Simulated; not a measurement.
Li3Sb: deformation potentials from a series

```xyz
4
Lattice="0.0000 3.2795 3.2795 3.2795 0.0000 3.2795 3.2795 3.2795 0.0000" Properties=species:S:1:pos:R:3 pbc="T T T"
Li    3.2795    3.2795    3.2795
Li    1.6398    1.6398    1.6398
Li    4.9192    4.9192    4.9192
Sb    0.0000    0.0000    0.0000
```

Atoms are numbered in the order listed.

The cell comes from COD entry 1011380, which wasn't checked; take it as a given geometry. It is an old determination, and later ones may differ.

Spin–orbit coupling is left out, though it moves levels of the heavy atoms by tenths of an eV or more.

These are results of an electronic-structure code, DFT, LDA, all-electron LAPW, scalar-relativistic, not measurements.

Numerical set-up: a Γ-centred 11×11×11 k mesh, Fermi–Dirac smearing of 0.08 eV, basis error target 0.5 meV/atom, no spin polarisation.

The cell is scaled evenly. Fractional coordinates are held (clamped ions).

Only quantities that a quadratic follows smoothly over the whole series are listed; rougher ones are left out.

```
ln(V/Vcell)  direct gap at Γ (eV)  smallest gap on mesh and path (eV)
    -0.0619                 2.604                               0.758
    -0.0408                 2.467                               0.748
    -0.0202                 2.336                               0.738
    -0.0101                 2.273                               0.733
     0.0000                 2.211                               0.729
     0.0198                 2.093                               0.718
     0.0392                 1.979                               0.709
     0.0583                 1.872                               0.700
```

(1) Fit the series and give the slopes at zero strain.

(2) One run, at ln(V/Vcell) = 0.0100, is withheld. Predict its row.

## Answers

(1) Least-squares fits y = p0 + p1 x + p2 x² to the rows give direct gap at Γ (eV): p1 = -6.08, p2 = 4.4; smallest gap on mesh and path (eV): p1 = -0.485, p2 = -0.052. So dEg/dln V = -6.1 eV for the direct gap at Γ, which isn't the fundamental gap here: that one has dEg/dln V = -0.5 eV. Semilocal gaps are too small, but their slopes carry over better.

(2) The fits give 2.151, 0.723; the run gave 2.151, 0.723.

Time and hardware: 9 timed runs behind this (inputs of 4 atoms) took 6.3 to 15 s of wall time each (median 12 s), on one thread of Arm Neoverse V1 or Intel Xeon 6975P-C (Granite Rapids). Launch command: `dft run input.yaml --threads 1 --pin off --max-ram 4096MiB --backend cpu --events-out ev --progress --plain --runs-dir out`. The hosts were shared, and the program was a development build.
